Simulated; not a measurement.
# CsAuBr3: the cell at several levels of theory

An exercise on one series of results from a longer session: the logs are not shown, and one member is left open.

Program: an electronic-structure code. PAW datasets, plane waves, zero pressure. Calculated at 0 K for a non-magnetic cell.

### Starting point

The symmetry is I4/mmm (No. 139, tetragonal); conventional cell a = 7.759 Å, c = 11.308 Å, 34.04 Å³ an atom. Cs has 12 Br at 3.90–3.95 Å; Au has 4 Br at 2.44 Å; Au has 2 Br at 2.40 Å; Br has 1 Au at 2.44 Å; Br has 1 Au at 2.40 Å.

The structure in full:

```
CELL_PARAMETERS angstrom
-3.87960 3.87960 5.65395
3.87960 -3.87960 5.65395
3.87960 3.87960 -5.65395
ATOMIC_POSITIONS crystal
Cs 0.75000 0.25000 0.50000
Cs 0.25000 0.75000 0.50000
Au 0.00000 0.00000 0.00000
Au 0.50000 0.50000 0.00000
Br 0.22200 0.22200 0.44400
Br 0.22200 0.77800 0.00000
Br 0.77800 0.77800 0.55600
Br 0.77800 0.22200 0.00000
Br 0.71220 0.71220 0.00000
Br 0.28780 0.28780 0.00000
```

The first run:

File input.yaml:

```yaml
crystal:
  lattice:
    - [-3.8796, 3.8796, 5.65395]
    - [3.8796, -3.8796, 5.65395]
    - [3.8796, 3.8796, -5.65395]
  atoms:
    - { symbol: Cs, position: [0.75, 0.25, 0.5] }
    - { symbol: Cs, position: [0.25, 0.75, 0.5] }
    - { symbol: Au, position: [0.0, 0.0, 0.0] }
    - { symbol: Au, position: [0.5, 0.5, 0.0] }
    - { symbol: Br, position: [0.222, 0.222, 0.444] }
    - { symbol: Br, position: [0.222, 0.778, 0.0] }
    - { symbol: Br, position: [0.778, 0.778, 0.556] }
    - { symbol: Br, position: [0.778, 0.222, 0.0] }
    - { symbol: Br, position: [0.7122, 0.7122, 0.0] }
    - { symbol: Br, position: [0.2878, 0.2878, 0.0] }
kpoints:
  mp_grid: { grid: [4, 4, 4] }
hamiltonian:
  xc: pbe
scf:
  occupations: { method: fermi_dirac, width: 0.02 }
relax:
  f_tol: 0.005
  cell: {}
```

On the command line:

```bash
$ dft run input.yaml --threads 8 --pin off --max-ram 20275MiB --backend cpu --events-out ev --progress --plain --runs-dir out
```

Among the steps run: PBE: cell and atoms; Relaxing with r2SCAN; Relaxing with PBEsol; LDA: cell and atoms.

One of the session's tables, all rows but one given; the rest of the session is left out.

| level | a (Å) | c (Å) | volume (Å³/atom) |
| --- | --- | --- | --- |
| PBE | 7.949 | 11.801 | 37.284 |
| r2SCAN | 7.807 | 11.486 | 35.003 |
| PBEsol | ? | ? | ? |
| LDA | 7.498 | 10.943 | 30.760 |

Q: Estimate the row for PBEsol from the others.

**Answer.** a (Å): 7.655; c (Å): 11.268; volume (Å³/atom): 33.019. In the column «a (Å)» it lies between LDA (7.498) and r2SCAN (7.807).

Wall-clock times with 10 atoms in the input: LDA relaxation, 16 s; PBEsol relaxation, 17 s; PBE relaxation, 22 s; r2SCAN relaxation, 32 s. They ran on 8 threads of Arm Neoverse V1. This isn't a like-for-like benchmark. The hosts were shared with other jobs. The program was a development build.
